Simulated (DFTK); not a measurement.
Set up this calculation in DFTK 0.8.2, as the native input.

```yaml
Task: equation of state
Functional: PBEsol
Potentials_or_basis: dojo.nc.sr.pbesol.v0_4_1.standard.upf (PBEsol)
Cutoff: 1143 eV
k_mesh: 8 × 8 × 8
Occupations: fermi-dirac, width 0.05 eV
Spin: no spin polarisation
Valence_electrons: F 7, Hg 20
Volume_scales: "[0.94, 0.96, 0.98, 1.0, 1.02, 1.04, 1.06]"
SCF_tolerance_on_the_density: 1e-06
```

The system is HgF2.

```
CELL_PARAMETERS angstrom
0.00000 2.77000 2.77000
2.77000 0.00000 2.77000
2.77000 2.77000 0.00000
ATOMIC_POSITIONS crystal
Hg 0.00000 0.00000 0.00000
F 0.75000 0.75000 0.75000
F 0.25000 0.25000 0.25000
```

These files were run (other wordings do the same):

run.jl

```julia
using DFTK
using PseudoPotentialData
using Unitful, UnitfulAtomic
using LinearAlgebra, Printf
include("save.jl")
disable_threading()

# lattice vectors are the columns
lattice = austrip(1u"Å") * [           0.0           2.77           2.77;
                     2.77            0.0           2.77;
                     2.77           2.77            0.0]
symbols   = [:Hg, :F, :F]
positions = [[0.0, 0.0, 0.0],
             [0.75, 0.75, 0.75],
             [0.25, 0.25, 0.25]]
pseudopotentials = PseudoFamily("dojo.nc.sr.pbesol.v0_4_1.standard.upf")
elements = Dict(s => ElementPsp(s, pseudopotentials) for s in unique(symbols))
atoms    = [elements[s] for s in symbols]

build_model(lattice, positions; symmetries=true) =
    model_DFT(lattice, atoms, positions;
              functionals=PBEsol(),
              temperature=austrip(0.05u"eV"),
              smearing=Smearing.FermiDirac(),
              symmetries)
Ecut  = 42.0  # hartree
kgrid = [8, 8, 8]
tol   = 1e-6
to_GPa = ustrip(uconvert(u"GPa", 1u"hartree/bohr^3"))

results["points"] = []
for scale in [0.94, 0.96, 0.98, 1.0, 1.02, 1.04, 1.06]
    println("\n=== scale = ", scale)
    model = build_model(cbrt(scale) * lattice, positions)
    basis = PlaneWaveBasis(model; Ecut, kgrid)
    t0 = time()
    scfres = self_consistent_field(basis;
                                   tol,
                                   nbandsalg=AdaptiveBands(model; n_bands_converge=22))
    seconds = time() - t0
    @printf "SCF: %d iterations, %.1f s\n" scfres.n_iter seconds
    forces = compute_forces_cart(scfres)
    stress = compute_stresses_cart(scfres)
    @printf "V = %.5f Å^3  F = %.8f Ha  max force = %.5f eV/Å  p = %.4f GPa\n" ustrip(auconvert(u"Å^3", model.unit_cell_volume)) scfres.energies.total ustrip(auconvert(u"eV/Å", maximum(norm, forces))) (-tr(stress) / 3 * to_GPa)
    push!(results["points"], save_scf!(scfres; forces, stress, d=Dict{String,Any}("seconds" => seconds, "n_matvec" => get(scfres, :n_matvec, 0))))
end

# third-order Birch-Murnaghan fit in x = V^(-2/3)
V = [0.94, 0.96, 0.98, 1.0, 1.02, 1.04, 1.06] * abs(det(lattice))
E = [p["total"] for p in results["points"]]
x = V .^ (-2 / 3)
c = [x .^ 0 x x .^ 2 x .^ 3] \ E
Δ = c[3]^2 - 3c[2] * c[4]
if Δ > 0
    x0 = (-c[3] + sqrt(Δ)) / 3c[4]
    B0 = 4 / 9 * x0^(7 / 2) * (2c[3] + 6c[4] * x0)
    @printf "V0 = %.4f Å^3  B0 = %.2f GPa\n" ustrip(auconvert(u"Å^3", x0^(-3 / 2))) B0 * to_GPa
end
```

Potentials or basis: dojo.nc.sr.pbesol.v0_4_1.standard.upf (PBEsol).

Command:

```sh
$ julia --threads=1 run.jl  # save.jl only writes the numbers to a file and isn't shown; printed stress counts tension as positive; times include loading and compiling
```

It gave:

```
Equilibrium volume                      : 14.12 Å³/atom
Bulk modulus                            : 102 GPa
Pressure derivative of the bulk modulus : 5.1
```

Run time: 47 min on 1 thread of AMD EPYC 7571 (shared host), peak memory 1.9 GiB.
